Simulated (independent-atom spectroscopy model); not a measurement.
# Microprobe k-ratios of Ta₃Sn

Material: Ta₃Sn, density 14.96 g/cm³ (from a cell in the Crystallography Open Database). Simulated microprobe data: single-scattering Monte Carlo (8000 tracks, Dirac elastic cross sections, Joy-Luo stopping), k-ratios against notional pure-element standards, absorption on the way out, no fluorescence or Coster-Kronig feeding. H to Be give no line.

Input settings:

```yaml
task: "epma"
elements: ["Ta", "Sn"]
counts: [3, 1]
density: 14.96   # g/cm^3
beam_energy: 25.0   # keV
take_off_angle: 40   # deg
```

Beam 25 keV at normal incidence, take-off angle 40°.

```
 line  mass share (%)  k-ratio  k / mass fraction  escaping fraction  mean depth (nm)
Ta Lα            82.1    0.800               0.97               0.92              220
Sn Lα            17.9    0.131               0.73               0.54              270
```

Run: 0.85 s of CPU time on 1 thread of Intel(R) Xeon(R) Processor @ 2.60GHz (shared host), peak memory 0.87 GiB. The time includes the standards where they had not yet been cached.
